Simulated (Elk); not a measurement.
# Deep levels in CaSe

```
Ca Se
1.0
     0.00000    3.30000    3.30000
     3.30000    0.00000    3.30000
     3.30000    3.30000    0.00000
Ca Se
1 1
Direct
  0.00000 0.00000 0.00000
  0.25000 0.25000 0.25000
```

Atoms are numbered in the order listed.

Structure from Materials Project entry mp-1008223 (possibly hypothetical), not relaxed further.

These are results of DFT, PBE, all-electron APW+lo, Dirac cores, scalar-relativistic bands (Elk 11.2.3 with local patches), not measurements.

The runs use a Γ-centred 7×7×7 k mesh, Fermi–Dirac smearing of 0.0136 eV, R·Kmax = 8 on the mean sphere radius, lmax = 10, no spin polarisation; local orbitals for empty d or f shells were added to the species files; no run of a second program bears this one out, and levels, gaps and moments can depend on Elk's basis and start.

Levels are Kohn–Sham eigenvalues in eV below the valence-band top. Cores are solved by the Dirac equation on point nuclei, without Breit or QED terms; the bands are scalar-relativistic. These are initial-state values: measured binding energies are usually larger (except deep s levels of the heaviest atoms), while splittings and shifts carry over better.

Ca1 (sphere radius 2.40 bohr, 18.15 e inside): 1s 3940.9, 2s 406.17, 2p1/2 329.02, 2p3/2 325.33
Se2 (sphere radius 2.40 bohr, 32.59 e inside): 1s 12492.7, 2s 1598.15, 2p1/2 1432.81, 2p3/2 1391.05, 3s 205.10, 3p1/2 148.56, 3p3/2 142.69

Q: What are the spin–orbit splittings of the core shells of Ca1?

A: 2p 3.7 eV.

Run time: the Elk run behind this (2 atoms in its input) needed 91 s of wall time on one thread of Arm Neoverse V2. Launch command: `OMP_NUM_THREADS=1 elk`. The host was shared, so the time is rough.
